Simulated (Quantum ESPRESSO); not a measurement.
# PbO (Litharge): phonons with PBEsol

The system is PbO (Litharge).

```
Pb O
1.0
     3.99000    0.00000    0.00000
     0.00000    3.99000    0.00000
     0.00000    0.00000    5.01000
Pb O
2 2
Direct
  0.50000 0.00000 0.76000
  0.00000 0.50000 0.24000
  0.50000 0.50000 0.00000
  0.00000 0.00000 0.00000
```

```
Program             : Quantum ESPRESSO 7.5
Task                : phonons
Functional          : PBEsol
Potentials or basis : GBRV 1.5 PBEsol
Cutoff              : 612 eV
Density cutoff      : 4898 eV
k mesh              : 5 × 5 × 4
Occupations         : methfessel-paxton, width 0.272 eV
Spin                : no spin polarisation
Mixing beta         : 0.5
Most SCF iterations : 120
SCF threshold       : 8e-10 Ry
```

```json
{
 "Relaxed volume": "20.07 Å³/atom",
 "Relaxed cell": "a = 3.983 Å, b = 3.983 Å, c = 5.063 Å, α = 90.00°, β = 90.00°, γ = 90.00°",
 "Space group after relaxing (to 0.05 Å)": "P4/nmm (No. 129)",
 "Pressure after relaxing": "0.0 GPa",
 "Band gap on the k mesh": "1.70 eV, indirect (least direct gap 2.29 eV)",
 "Electronic dielectric tensor (diagonal)": "6.71, 6.71, 6.18",
 "Born charges (mean of the diagonal)": "Pb +2.85; O -2.86 e",
 "Highest phonon frequency at Γ, LO-TO splitting left out": "407 cm⁻¹",
 "Static dielectric tensor (diagonal)": "19.49, 19.49, 8.96"
}
```

Step by step:
```csv
step,energy change (eV),largest force (eV/Å),pressure (GPa),volume (Å³)
1,0.0000,0.3650,-1.23,79.76
2,-0.0065,0.1625,-0.34,79.26
3,-0.0077,0.0311,0.19,79.03
4,-0.0078,0.0254,0.18,79.09
5,-0.0079,0.0191,0.16,79.17
6,-0.0081,0.0135,0.11,79.30
7,-0.0082,0.0054,0.04,79.50
8,-0.0083,0.0008,-0.01,79.67
9,-0.0083,0.0023,-0.04,79.78
10,-0.0084,0.0049,-0.05,79.90
11,-0.0085,0.0065,-0.06,80.05
12,-0.0087,0.0062,-0.05,80.23
13,-0.0088,0.0032,-0.03,80.33
14,-0.0088,0.0012,-0.01,80.30
```

Final structure:
```yaml
crystal:
  lattice:
    - [3.98261, 0.00000, 0.00000]
    - [0.00000, 3.98261, 0.00000]
    - [0.00000, 0.00000, 5.06262]
  atoms:
    - { symbol: Pb, position: [0.50000, 0.00000, 0.76624] }
    - { symbol: Pb, position: [0.00000, 0.50000, 0.23376] }
    - { symbol: O, position: [0.50000, 0.50000, 0.00000] }
    - { symbol: O, position: [0.00000, 0.00000, 0.00000] }
```

Levels at points of the mesh, in eV from the valence-band top:
```tsv
k point	band 18	band 19	band 20	band 21	band 22	band 23
(0.00, 0.00, 0.00)	-1.66	-1.66	0.00	2.29	5.31	5.69
(0.00, 0.00, -0.50)	-1.69	-1.69	-0.92	1.87	4.05	4.05
```

Phonon frequencies in cm⁻¹ (negative: imaginary):
| q point | frequencies |
| --- | --- |
| (0.000, 0.000, 0.000) | 1 1 1 82 82 146 253 253 341 390 407 407 |

Electronic dielectric tensor:
```
6.71 0.00 0.00
0.00 6.71 0.00
0.00 0.00 6.18
```

Born effective charge tensors (e):
atom 1, Pb
```
3.15 0.00 0.00
0.00 3.15 0.00
0.00 0.00 2.26
```
atom 2, Pb
```
3.15 0.00 0.00
0.00 3.15 0.00
0.00 0.00 2.26
```
atom 3, O
```
-3.16  0.00  0.00
 0.00 -3.16  0.00
 0.00  0.00 -2.26
```
atom 4, O
```
-3.16  0.00  0.00
 0.00 -3.16  0.00
 0.00  0.00 -2.26
```

Optical modes at Γ, degenerate ones joined, polar ones without the macroscopic field:
```csv
cm⁻¹,components,symmetry,active in,"IR intensity, summed ((D/Å)²/amu)"
82,2,Eg,Raman,0.00
146,1,A1g,Raman,0.00
253,2,Eu,IR,61.77
341,1,B1g,Raman,0.00
390,1,A2u,IR,15.87
407,2,Eg,Raman,0.00
```

Zone-centre frequencies without and with the macroscopic field along z (cm⁻¹):
```
                    optical modes in rising order
       without  82 82 146 253 253 341 390 407 407
with the field  82 82 146 253 253 341 407 407 469
```

Static dielectric tensor, electrons and zone-centre modes:
```
19.49  0.00  0.00
 0.00 19.49  0.00
 0.00  0.00  8.96
```

Run time: 30 min on 1 thread of Intel(R) Xeon(R) Platinum 8259CL CPU @ 2.50GHz (Skylake/Cascade Lake), on a shared host, peak memory 0.28 GiB.

Caveat: the mesh is thin for the dielectric tensor, Born charges and intensities, which usually come out too large; the layers were relaxed without a dispersion term, so their spacing and the soft interlayer modes are unreliable; this smearing can shift energies of a crystal with a gap; on a mesh that holds Γ this program's dielectric tensor can be off by some percent beyond the error of the mesh; spin-orbit coupling is left out, which as a rule narrows the gap of such compounds by several tenths of an eV; an odd mesh through Γ misses points on the zone boundary, where band edges often lie. Expect the measured gap to be larger: semilocal functionals such as PBEsol lack the derivative discontinuity.
